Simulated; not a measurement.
Runs of the program on ZnO (zincite). It takes space group P6_3mc (No. 186, hexagonal). Conventional cell: a = 3.249 Å, b = 3.249 Å, c = 5.206 Å, α = 90.00°, β = 90.00°, γ = 120.00°. Zn (site symmetry 3m) has 4 O at 1.97 to 1.98 Å as nearest neighbours. Around O (site symmetry 3m) lie 4 Zn at 1.97 to 1.98 Å.

| task | level | cutoff (eV) | basis error allowed | gap on the mesh (eV) | pressure (GPa) | V0 of scaled cells (Å³/atom) | B0 (GPa) | largest force (eV/Å) |
| --- | --- | --- | --- | --- | --- | --- | --- | --- |
| equation of state | PBE | - | 0.001 eV/atom | - | - | 12.32 | 129 | - |
| equation of state | PBEsol | - | 0.002 eV/atom | - | - | 11.77 | 145 | - |
| band structure | r2SCAN | 397 | 0.002 eV/atom | 1.26 | -1.1 | - | - | 0.07 |
| band structure | LDA | 397 | 0.002 eV/atom | (d) | -7.1 | - | - | 0.05 |
| band structure | PBEsol | 397 | 0.002 eV/atom | 0.72 | (b) | - | - | 0.06 |
| equation of state | r2SCAN | - | 0.002 eV/atom | - | - | (c) | (a) | - |
| equation of state | LDA | - | 0.002 eV/atom | - | - | 11.33 | 162 | - |
| band structure | PBE | 397 | 0.002 eV/atom | 0.82 | 4.8 | - | - | 0.07 |

Alike in all rows: potentials or basis all-electron LAPW, scalar-relativistic; no spin polarisation; cell as given; k mesh 9 × 9 × 5; smearing fermi-dirac 0.05 eV.

Question: Fill in the values left out.

Answer: (a) 150; (b) -1.5; (c) 11.81; (d) 0.75.

Caveats: the cell was scaled at fixed shape and fractional positions, which overstates the stiffness of a crystal with free parameters, most of all of layers and chains (some runs).

A k mesh can miss the band edges.

Not every run made on this cell is shown here.

Run times: 8 timed runs behind this (inputs of 4 atoms) needed 29 s to 3.2 min of wall time each (median 61 s), on 2 threads of various AMD EPYC, Arm Neoverse and Intel Xeon processors. For example: LDA band structure, 29 s; PBEsol band structure, 31 s; r2SCAN band structure, 34 s; LDA equation of state, 88 s; r2SCAN equation of state, 1.8 min; PBE equation of state, 3.2 min. The times give a sense of scale, and aren't a controlled comparison. The hosts were shared, and the program was a development build.
